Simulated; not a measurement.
## Bands of InHg

```
In Hg
1.0
     1.78600    1.03115    4.38933
    -1.78600    1.03115    4.38933
     0.00000   -2.06230    4.38933
In Hg
1 1
Direct
  0.50000 0.50000 0.50000
  0.00000 0.00000 0.00000
```

Atoms are numbered in the order listed.

The cell is COD entry 2106113, as deposited and not checked against the literature; nothing was relaxed.

Spin–orbit coupling is left out, though it moves levels of the heavy atoms by tenths of an eV or more.

These are results of DFT, PBE, all-electron LAPW, scalar-relativistic, not measurements.

Settings: a Γ-centred 11×11×11 k mesh, Fermi–Dirac smearing of 0.05 eV, basis error target 1 meV/atom, no spin polarisation.

Points in fractions of the reciprocal vectors of this cell: Γ (0, 0, 0), T (0.5, 0.5, 0.5), H2 (0.797, 0.203, 0.5), H0 (0.5, -0.203, 0.203), L (0.5, 0, 0), S0 (0.352, -0.352, 0), S2 (0.648, 0, 0.352), F (0.5, 0, 0.5). The path joins them by straight lines in the order Γ–T–H2–H0–L–Γ–S0–S2–F; legs that retrace an earlier one aren't tabulated. Energies are in eV from the Fermi level.

**Question.** Metal or insulator at this level of theory?

**Answer.** No gap opens: metallic or semimetallic.

**Question.** Tabulate bands 25 to 30, counted from the lowest band of the run, along the path.

**Answer.** 
| k (1/Å) | point | band 25 | band 26 | band 27 | band 28 | band 29 | band 30 |
| --- | --- | --- | --- | --- | --- | --- | --- |
| 0.00 | Γ | -7.02 | -7.02 | -1.10 | 0.45 | 6.51 | 6.51 |
| 0.10 |  | -7.02 | -7.02 | -1.78 | 1.21 | 6.55 | 6.55 |
| 0.20 |  | -7.03 | -7.03 | -2.85 | 2.51 | 6.66 | 6.66 |
| 0.31 |  | -7.05 | -7.05 | -3.89 | 3.93 | 6.84 | 6.84 |
| 0.41 |  | -7.06 | -7.06 | -4.86 | 5.43 | 7.08 | 7.08 |
| 0.51 |  | -7.07 | -7.07 | -5.74 | 6.95 | 7.34 | 7.34 |
| 0.61 |  | -7.08 | -7.08 | -6.49 | 7.59 | 7.59 | 8.41 |
| 0.72 | T | -7.08 | -7.08 | -6.92 | 7.71 | 7.71 | 8.53 |
| 0.86 |  | -7.08 | -6.91 | -6.87 | 6.35 | 6.52 | 8.43 |
| 1.01 |  | -7.07 | -6.69 | -6.50 | 4.61 | 4.76 | 8.39 |
| 1.16 |  | -7.02 | -6.27 | -5.94 | 2.95 | 3.04 | 7.82 |
| 1.31 |  | -6.95 | -5.58 | -5.25 | 1.43 | 1.46 | 6.75 |
| 1.46 |  | -6.91 | -4.67 | -4.41 | 0.08 | 0.08 | 5.64 |
| 1.61 |  | -6.92 | -3.69 | -3.45 | -1.07 | -0.97 | 4.65 |
| 1.76 | H2 | -6.99 | -3.19 | -2.73 | -1.65 | -1.13 | 3.81 |
| 1.83 |  | -7.02 | -3.22 | -2.76 | -1.66 | -0.81 | 3.17 |
| 1.91 |  | -7.05 | -3.26 | -2.82 | -1.72 | -0.23 | 2.34 |
| 1.98 |  | -7.08 | -3.29 | -2.86 | -1.76 | 0.37 | 1.63 |
| 2.06 |  | -7.08 | -3.29 | -2.86 | -1.76 | 0.37 | 1.63 |
| 2.14 |  | -7.05 | -3.26 | -2.82 | -1.72 | -0.23 | 2.34 |
| 2.21 |  | -7.02 | -3.22 | -2.76 | -1.66 | -0.81 | 3.17 |
| 2.29 | H0 | -6.99 | -3.19 | -2.73 | -1.65 | -1.13 | 3.81 |
| 2.39 |  | -7.08 | -3.38 | -3.04 | -1.05 | -0.46 | 3.33 |
| 2.49 |  | -7.10 | -3.68 | -3.53 | -0.12 | 0.50 | 2.93 |
| 2.59 |  | -7.00 | -3.99 | -3.94 | 0.91 | 1.59 | 2.61 |
| 2.70 |  | -6.90 | -4.39 | -4.13 | 1.96 | 2.31 | 2.56 |
| 2.80 |  | -6.80 | -4.71 | -4.26 | 2.13 | 2.15 | 3.30 |
| 2.90 |  | -6.72 | -4.93 | -4.33 | 1.98 | 2.05 | 4.48 |
| 3.00 | L | -6.69 | -5.01 | -4.35 | 1.93 | 2.01 | 5.33 |
| 3.15 |  | -6.72 | -5.81 | -3.38 | 1.29 | 2.89 | 5.19 |
| 3.30 |  | -6.80 | -6.58 | -2.13 | 0.93 | 3.83 | 4.20 |
| 3.45 |  | -7.00 | -6.91 | -1.23 | 1.20 | 2.93 | 5.37 |
| 3.60 |  | -7.12 | -7.03 | -0.99 | 1.56 | 2.85 | 5.81 |
| 3.75 |  | -7.15 | -7.06 | -1.02 | 1.02 | 4.30 | 6.13 |
| 3.90 |  | -7.05 | -7.03 | -1.07 | 0.59 | 5.80 | 6.40 |
| 4.05 | Γ | -7.02 | -7.02 | -1.10 | 0.45 | 6.51 | 6.51 |
| 4.22 |  | -7.08 | -7.03 | -0.89 | 0.48 | 5.62 | 6.20 |
| 4.40 |  | -7.08 | -7.07 | -0.33 | 0.54 | 4.03 | 5.20 |
| 4.58 |  | -7.14 | -6.84 | 0.38 | 0.42 | 2.83 | 3.95 |
| 4.75 |  | -7.17 | -6.43 | -0.46 | 0.86 | 2.71 | 3.24 |
| 4.93 |  | -7.10 | -5.65 | -1.56 | 0.21 | 2.77 | 3.10 |
| 5.11 |  | -7.09 | -4.45 | -2.49 | -0.81 | 1.72 | 1.98 |
| 5.28 | S0 | -7.09 | -3.29 | -2.86 | -1.77 | 0.50 | 1.48 |
| 5.35 |  | -7.08 | -3.31 | -2.93 | -1.63 | 0.31 | 1.83 |
| 5.42 |  | -7.08 | -3.34 | -2.98 | -1.40 | -0.09 | 2.47 |
| 5.49 |  | -7.07 | -3.36 | -3.01 | -1.15 | -0.44 | 3.15 |
| 5.56 |  | -7.07 | -3.36 | -3.01 | -1.15 | -0.44 | 3.15 |
| 5.63 |  | -7.08 | -3.34 | -2.98 | -1.40 | -0.09 | 2.47 |
| 5.70 |  | -7.08 | -3.31 | -2.93 | -1.63 | 0.31 | 1.83 |
| 5.77 | S2 | -7.09 | -3.29 | -2.86 | -1.77 | 0.50 | 1.48 |
| 5.85 |  | -7.03 | -3.39 | -2.34 | -2.12 | 0.06 | 1.39 |
| 5.92 |  | -6.95 | -3.53 | -2.43 | -1.78 | -0.33 | 1.41 |
| 6.00 |  | -6.87 | -3.64 | -2.70 | -1.30 | -0.67 | 1.55 |
| 6.07 |  | -6.80 | -3.72 | -2.91 | -0.94 | -0.94 | 1.83 |
| 6.15 |  | -6.74 | -3.78 | -3.08 | -1.14 | -0.72 | 2.20 |
| 6.22 |  | -6.70 | -3.81 | -3.18 | -1.26 | -0.61 | 2.54 |
| 6.29 | F | -6.68 | -3.82 | -3.21 | -1.31 | -0.58 | 2.69 |

Cost: the run behind this (2 atoms in its input) took 68 s of wall time on one thread of Arm Neoverse V1, with a peak memory of 0.67 GiB. The command was `dft run input.yaml --threads 1 --pin off --max-ram 2048MiB --backend cpu --events-out ev --progress --plain --runs-dir out`. The host was shared with other jobs. The program was a development build.
